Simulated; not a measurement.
# Si: a slab and its surfaces, (100), 6 layers

What do the surfaces of Si (100), 6 layers cost, and how tightly do they hold an electron? The runs shown use PAW. Its runs: bulk cell relaxed (PAW); bulk in the slab's orientation (PAW); the reference run (PAW); atoms relaxed (PAW); core holes in 2p of Si (PAW).

Program: an electronic-structure code. Level of theory: DFT, PBE, PAW with the program's default frozen-core files, scalar-relativistic. These are calculated values, not measurements.

1 further run of the same task is left out (it didn't finish).

## 1. Starting point

Symmetry: Fd-3m, No. 227, cubic system. The conventional cell has a = 5.471 Å, b = 5.471 Å, c = 5.471 Å, α = 90.00°, β = 90.00°, γ = 90.00°. Around Si (site symmetry -43m) lie 4 Si at 2.37 Å.

Structure file:

```xyz
2
Lattice="0.0000 2.7355 2.7355 2.7355 0.0000 2.7355 2.7355 2.7355 0.0000" Properties=species:S:1:pos:R:3 pbc="T T T"
Si   -0.6839   -0.6839   -0.6839
Si    0.6839    0.6839    0.6839
```

Atoms are numbered in the order of the input: Si1, Si2.

## 2. Bulk cell relaxed, PAW

Input file input.yaml:

```yaml
crystal:
  lattice:
    - [0.0, 2.7354715901, 2.7354715901]
    - [2.7354715901, 0.0, 2.7354715901]
    - [2.7354715901, 2.7354715901, 0.0]
  atoms:
    - { symbol: Si, position: [-0.125, -0.125, -0.125] }
    - { symbol: Si, position: [0.125, 0.125, 0.125] }
kpoints:
  mp_grid: { grid: [10, 10, 10] }
scf:
  occupations: { method: fermi_dirac, width: 0.02 }
hamiltonian:
  xc: pbe
  pseudopotentials: { kind: paw }
output:
  forces: true
  stress: true
relax:
  f_tol: 0.005
  max_steps: 40
  cell: {}
```

Launch:

```
> dft run input.yaml --threads 2 --pin off --max-ram 4096MiB --backend cpu --events-out ev --progress --plain --runs-dir out
```

Further steps of the session: Bulk in the slab's orientation, PAW; Slab as cut, PAW; Atoms relaxed, PAW; Core holes in 2p of Si, PAW.

Q: Predict the outcome of this session. Wanted: surface energy; work function; outer layer spacing.

As calculated:

```
                     quantity          value
surface energy (PAW, relaxed)      2.10 J/m²
 work function (PAW, relaxed)        5.35 eV
    outer layer spacing (PAW)  1.37 → 1.35 Å
```

What this shows: By PAW the surface costs 2.10 J/m² as cut and 2.10 J/m² relaxed. The outermost spacing changes by -1.2 % (PAW). Thickness wasn't converged, and no reconstruction was sought.

**Sources of the measured values.**

Silicon, diamond-cubic phase (Si-I, Fd-3m): measured properties

Q: What are the lattice dimensions?
A: X-ray diffraction at room temperature on 99.999% pure silicon compressed in helium gives a zero-pressure volume of 20.021 ± 0.001 Å³ per atom from a Vinet fit [2]. A Birch–Murnaghan fit to the same data gives about 0.01 Å³ less [2], so the choice of equation outweighs the quoted error. EXAFS on a reference crystal gives a Si–Si distance of 2.355 ± 0.003 Å [8]. A static calculation omits zero-point expansion, which enlarges the volume by roughly 0.5%; thermal expansion up to room temperature adds much less.

Q: How stiff is the crystal?
A: Phonon imaging of an undoped [100] platelet at ambient conditions gives C₁₁ = 165.7, C₁₂ = 63.9 and C₄₄ = 79.5 GPa, from a fit that leaves out the undetected fast transverse mode [6]. At 7.75 GPa the constants are 196.9, 104 and 80 GPa [6]. The ambient set implies a bulk modulus near 98 GPa, the usual value. The Vinet fit gives 101.5 ± 0.3 GPa with a pressure derivative of 3.43 ± 0.05 [2]; this derivative is unusually low (about 4.2 is usual), and since the two parameters are correlated, they are best used together. For the third-order combination C₁₁₁ + 2C₁₁₂, phonon imaging gives −1860 GPa, beside −1854 and −1729 GPa quoted from earlier experiments [6].

Q: What is the band gap?
A: The indirect optical gap is 1.1230 ± 0.0023 eV at 293 K, measured by transmittance on a non-irradiated, high-resistivity phosphorus-doped crystal [1]. It is the intercept of a straight line fitted to the square root of the absorption coefficient between 1.2 and 1.3 eV [1], so it still contains phonon and exciton energies. Electron–phonon coupling places the gap below that of a static lattice: zero-point motion lowers it by roughly 0.06 eV, and warming to room temperature by roughly another 0.05 eV.

Q: What other spectroscopic values are there?
A: Second-derivative ellipsometry at room temperature places the E₁ and E₂ critical points at 3.4 and 4.3 eV; the silicon wafer lay under a suboxide layer, and the source assigns both features to the wafer [4]. The refractive index, derived from reflectance, is 3.476 ± 0.014 at 1543 nm and 3.441 ± 0.025 at 2140 nm [3]. At 2504 and 3011 nm it is 3.31 and 3.30, each ± 0.16 [3]; this apparent drop lies within the error and should not be read as dispersion. The Raman line of a silicon substrate beneath ReS₂ lies at 520.7 cm⁻¹ at room temperature [5]. In photoemission from clean p-type Si(100), the Si 2p level lies 98.90 ± 0.05 eV below the valence-band edge, which was found by linear extrapolation [7].

Q: Up to what pressure does this phase persist?
A: On compression in helium at room temperature, diffraction peaks of the β-tin and Imma phases appear at 13.1 GPa, alongside those of the diamond phase [2]. This is an onset on loading, and the equilibrium transition pressure may be lower.

Sources

[1] "Influence of radiation damage on the absorption of near-infrared light in silicon" (2019, arXiv:1905.03874)
[2] "Quasi-hydrostatic equation of state of silicon up to 1 megabar at ambient temperature" (2019, doi:10.1038/s41598-019-51931-1)
[3] "Tunable Optical Coherence Tomography in the Infrared Range Using Visible Photons" (2017, arXiv:1710.02343)
[4] "Investigation of physical and electrical properties of a suboxide layer at Si/Si-hexafluoride interface" (2024, doi:10.1038/s41598-024-63377-1)
[5] "Raman vibrational spectra of bulk to monolayer ReS2 with lower symmetry" (2015, arXiv:1502.02835)
[6] "Equation of State, Stability, Anisotropy and Nonlinear Elasticity of Diamond-Cubic (ZB) Silicon by Phonon Imaging at High Pressure" (2010, arXiv:1007.2730)
[7] "Effects of Annealing Ambient on the Characteristics of LaAlO3 Films Grown by Atomic Layer Deposition" (2017, doi:10.1186/s11671-017-1889-z)
[8] "High resolution scanning tunnelling microscopy and extended x-ray-absorption fine structure study of the (533) silicide structure on Cu(001)" (2013, arXiv:1308.2076)

Timing: 5 timed runs behind this (inputs of 2 to 6 atoms) took 1.1 to 18 s of wall time each (median 4.8 s), on 2 threads of Intel Xeon Platinum 8488C (Sapphire Rapids). The hosts were shared, so the times are rough. The program was a development build.
